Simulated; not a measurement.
# A relaxed cell of YSi₂ against its rivals

Atoms and cell were relaxed at zero pressure (4.7 % in volume from the start). The relaxed cell:

```yaml
crystal:
  lattice:
    - [4.10466, 0.00000, 0.00000]
    - [-2.05233, 3.55474, 0.00000]
    - [0.00000, 0.00000, 3.95392]
  atoms:
    - { symbol: Y, position: [0.00000, 0.00000, 0.00000] }
    - { symbol: Si, position: [0.33333, 0.66667, 0.50000] }
    - { symbol: Si, position: [0.66667, 0.33333, 0.50000] }
```

Space group P6/mmm (No. 191); conventional cell a = 4.105 Å, b = 4.105 Å, c = 3.954 Å, α = 90.00°, β = 90.00°, γ = 120.00°.

Method: PBE, PAW datasets, plane waves to 420 eV, 10×10×8 Γ-centred mesh, fermi-dirac occupations of width 0.100 eV. Spin: none; no U, no spin-orbit coupling.

Problem. What is its formation energy?

Solution. -0.536 eV an atom at 0 K against the elements' lowest computed crystals and the free molecules of gases, with no empirical correction.

Problem. Is it stable against splitting into other phases?

Solution. Among the phases that we computed and relaxed alike, the lowest mixture with other formulas is 33 % Si + 67 % YSi (shares of atoms). The cell lies 38 meV an atom above it, so it would gain by splitting into them.

The start was: a database entry at a slightly scaled volume.

Caveats: differences under 20 meV an atom lie within the error of meshes and cutoff; the relaxation keeps the start's symmetry, so a distorted cell may lie lower.

Run time: the run behind this (3 atoms in its input) needed 14 s (wall time) on 2 threads of Arm Neoverse V2, with a peak memory of 0.37 GiB. Launch command: `dft run input.yaml --threads 2 --pin off --max-ram 2560MiB --backend cpu --events-out ev --progress --plain --runs-dir out`. The host was shared with other jobs. The program was a development build.
